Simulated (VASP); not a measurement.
Input of a VASP 6.6.1 run:

The input INCAR:

```
ALGO     = Fast           # electronic algorithm
EDIFF    = 1E-6           # SCF threshold, eV
ENCUT    = 520            # plane-wave cutoff, eV
GGA      = PE             # functional
ISIF     = 2              # what is computed and relaxed
ISMEAR   = 0              # smearing method
ISPIN    = 2              # spin polarisation
LASPH    = T              # aspherical terms in the spheres
LCHARG   = T              # write CHGCAR
LDAU     = T              # DFT+U
LDAUJ    = 0 0          
LDAUL    = 2 -1           # shell
LDAUPRINT= 1            
LDAUTYPE = 2            
LDAUU    = 8 0            # U, eV
LELF     = T              # ELF
LMAXMIX  = 4              # l up to which the mixer works
LORBIT   = 11             # projections on sites
LREAL    = F              # projectors in reciprocal space
LVHAR    = T            
LWAVE    = F              # write WAVECAR
MAGMOM   = 5.1 0.02 0.02  # initial moments
NBANDS   = 24             # bands
NELM     = 150            # most SCF steps
PREC     = Accurate       # precision mode
SIGMA    = 0.05           # smearing width, eV
```

KPOINTS

```
k-points
0
Gamma
  6 6 3
```

Contents of POSCAR:

```
MnBr2
1.0
    3.8200014300      0.0000000000      0.0000000000
   -1.9100007100      3.3082182800      0.0000000000
    0.0000000000      0.0000000000      6.1900002400
Mn Br
1 2
Direct
    0.0000000000      0.0000000000      0.0000000000
    0.3333333333      0.6666666667      0.2500000000
    0.6666666667      0.3333333333      0.7500000000
```

Potentials or basis: VASP PAW PBE potentials, release 64 (Mn_pv, Br).

The run is started by

```sh
$ cat potpaw_PBE.64/Mn_pv/POTCAR potpaw_PBE.64/Br/POTCAR > POTCAR
$ mpirun -np 1 vasp_std > vasp.out
```

(1) Predict the band gap on the k mesh.

(2) What does it give for the net moment?

(3) What does it give for the pressure?

(4) What does it give for the largest force?

Answers

(1) 3.70 eV, indirect (least direct gap 3.81 eV).

(2) 5.00 μB per cell.

(3) 3.8 GPa.

(4) 0.119 eV/Å.

Caveat: an odd mesh through Γ misses points on the zone boundary, where band edges often lie; the cell's inner coordinates are idealised or old, which leaves forces on the atoms; this functional lacks dispersion, which binds the layers, so the pressure and a relaxed spacing across them are unreliable.

Cost: the PBE+U single point behind this (3 atoms in its input) needed 62 s of wall time on one MPI rank of AMD EPYC 7R43 (Zen 3). The host was shared with other jobs.
